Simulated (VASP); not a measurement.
A run of VASP 6.6.1 is set up as follows.

INCAR

```
SYSTEM = BaO2
PREC     = Accurate       ! precision mode
ENCUT    = 600            ! plane-wave cutoff, eV
EDIFF    = 1E-7           ! SCF threshold, eV
ISMEAR   = -1             ! smearing method
SIGMA    = 0.05           ! smearing width, eV
LREAL    = .FALSE.        ! projectors in reciprocal space
LASPH    = .TRUE.         ! aspherical terms in the spheres
NELM     = 100            ! most SCF steps
ALGO     = Normal         ! electronic algorithm
ISIF     = 3              ! what is computed and relaxed
LWAVE    = .FALSE.        ! write WAVECAR
LCHARG   = .FALSE.        ! write CHGCAR
GGA      = PE             ! functional
IBRION   = 2              ! ionic algorithm
NSW      = 60             ! ionic steps
EDIFFG   = -0.02          ! ionic threshold
```

The input KPOINTS:

```
Automatic mesh
0
G
  10 10 10
  0 0 0
```

File POSCAR:

```
BaO2
1.0
   -1.9008000000      1.9008000000      3.3893000000
    1.9008000000     -1.9008000000      3.3893000000
    1.9008000000      1.9008000000     -3.3893000000
Ba O
1 2
Direct
    0.0000000000      0.0000000000      0.0000000000
    0.6093000000      0.6093000000      0.0000000000
    0.3907000000      0.3907000000      0.0000000000
```

Potentials or basis: VASP PAW PBE potentials, release 64 (Ba_sv, O).

Command:

```bash
$ cat potpaw_PBE.64/Ba_sv/POTCAR potpaw_PBE.64/O/POTCAR > POTCAR
$ mpirun -np 1 vasp_std > vasp.out
```

Task: Predict the band gap on the k mesh.

Result: 2.25 eV, direct.

Task: Estimate the space group after relaxing (to 0.05 Å).

Result: I4/mmm (No. 139).

Final structure:
```cif
data_structure
_symmetry_space_group_name_H-M 'P 1'
_symmetry_Int_Tables_number 1
_cell_length_a 4.4314
_cell_length_b 4.4314
_cell_length_c 4.4314
_cell_angle_alpha 128.296
_cell_angle_beta 128.296
_cell_angle_gamma 76.146
_cell_volume 52.10
loop_
_atom_site_label
_atom_site_type_symbol
_atom_site_fract_x
_atom_site_fract_y
_atom_site_fract_z
_atom_site_occupancy
Ba1 Ba 0.00000 0.00000 0.00000 1
O1 O 0.60770 0.60770 0.00000 1
O2 O 0.39230 0.39230 0.00000 1
```

Caveat: spin-orbit coupling is left out, which moves the levels of the heavy elements. Zero-point motion and thermal expansion aren't in these numbers.

Timing: the PBE cell relaxation behind this (3 atoms in its input) took 14 min (wall time) on one MPI rank of Intel Xeon Platinum 8259CL (Skylake/Cascade Lake). The host was shared, so the time is rough.
